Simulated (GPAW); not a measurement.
Input of a GPAW 26.7.0 run:

run.py

```python
from ase import Atoms
from ase.calculators.mixing import SumCalculator
from ase.filters import FrechetCellFilter
from ase.io import write
from ase.optimize import BFGS
from dftd4.ase import DFTD4
from gpaw import GPAW, PW, setup_paths

setup_paths.insert(0, '.')

atoms = Atoms(['Pt', 'Pt'],
              cell=[[2.7606656158, 0.0, 0.0],
                    [-1.3803328079, 2.3908065546, 0.0],
                    [0.0, 0.0, 4.792134]],
              scaled_positions=[[0.3333333333, 0.6666666667, 0.25],
                                [0.6666666667, 0.3333333333, 0.75]],
              pbc=True)

calc = GPAW(mode=PW(600),
            xc='PBEsol',
            kpts={'size': (8, 8, 4), 'gamma': True},
            occupations={'name': 'fermi-dirac', 'width': 0.05},
            nbands=29,
            convergence={'density': 1e-05, 'forces': 0.0001},
            maxiter=150,
            txt='gpaw.txt')
atoms.calc = SumCalculator([calc, DFTD4(method='pbesol')])
opt = BFGS(FrechetCellFilter(atoms), trajectory='relax.traj', logfile='-')
done = opt.run(fmax=0.02, steps=60)
calc.write('gs.gpw')
write('result.traj', atoms)
print('Converged:', done)
print('Cell:', atoms.cell.cellpar().round(4))
print('Volume:', round(atoms.get_volume(), 4))
print(atoms.get_scaled_positions().round(5))
```

Potentials or basis: PAW data sets generated in the run's folder for this functional, pw.

Run with:

```sh
$ gpaw-setup -f PBEsol Pt
$ OMP_NUM_THREADS=1 python run.py
```

Question: Predict the space group after relaxing (to 0.05 Å).

Answer: P6_3/mmc (No. 194).

Question: Estimate the relaxed volume.

Answer: 14.90 Å³/atom.

The path:
```csv
step,energy change (eV),largest force (eV/Å),pressure (GPa),volume (Å³)
1,0.0000,0.0000,-14.53,31.63
2,-0.0678,0.0000,-7.45,30.67
3,-0.0909,0.0000,1.12,29.72
4,-0.0925,0.0000,0.41,29.78
5,-0.0953,0.0000,-0.44,29.84
6,-0.0954,0.0000,-0.14,29.80
```

Caveat: the real-space grid changes only in steps as the cell moves; pairwise dispersion overbinds metals, which lowers pressure and volume. The run has no spin-orbit coupling, so splittings on Pt are missing.

Cost: the PBEsol+D4 cell relaxation behind this (2 atoms in its input) took 1.7 min on one thread of Arm Neoverse V1. The host was shared, so the time is rough.
